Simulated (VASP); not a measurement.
Write the native input for VASP 6.6.1 that does the following.

```
Task                   : single point
Functional             : PBE
Potentials or basis    : VASP PAW PBE potentials, release 64 (Si, C)
Cutoff                 : 520 eV
k mesh                 : 10 × 10 × 10
Occupations            : gaussian, width 0.011 eV
Spin                   : no spin polarisation
Further INCAR settings : ALGO = Normal; EDIFF = 1e-06; NBANDS = 11
```

The structure of SiC (Moissanite 3C) lies in POSCAR:

```
SiC
1.0
    0.0000000000      2.1790000000      2.1790000000
    2.1790000000      0.0000000000      2.1790000000
    2.1790000000      2.1790000000      0.0000000000
Si C
1 1
Direct
    0.0000000000      0.0000000000      0.0000000000
    0.7500000000      0.7500000000      0.7500000000
```

One way to write it, as run:

INCAR

```
PREC     = Accurate       # precision mode
ENCUT    = 520            # plane-wave cutoff, eV
EDIFF    = 1E-6           # SCF threshold, eV
ISMEAR   = 0              # smearing method
SIGMA    = 0.011          # smearing width, eV
LREAL    = F              # projectors in reciprocal space
LASPH    = T              # aspherical terms in the spheres
NELM     = 60             # most SCF steps
ALGO     = Normal         # electronic algorithm
ISIF     = 2              # what is computed and relaxed
LWAVE    = F              # write WAVECAR
LCHARG   = F              # write CHGCAR
GGA      = PE             # functional
NBANDS   = 11             # bands
```

KPOINTS

```
Automatic mesh
0
Gamma
  10 10 10
```

Potentials or basis: VASP PAW PBE potentials, release 64 (Si, C).

Launch:

```bash
$ cat potpaw_PBE.64/Si/POTCAR potpaw_PBE.64/C/POTCAR > POTCAR
$ mpirun -np 1 vasp_std > vasp.out
```

Results of the run:

The pressure is 3.2 GPa and the band gap on the k mesh is 1.36 eV, indirect (least direct gap 4.54 eV).

It took 8.9 s on 1 thread of Intel(R) Xeon(R) Platinum 8375C CPU @ 2.90GHz (Ice Lake), with other jobs on the host, peak memory 0.13 GiB.
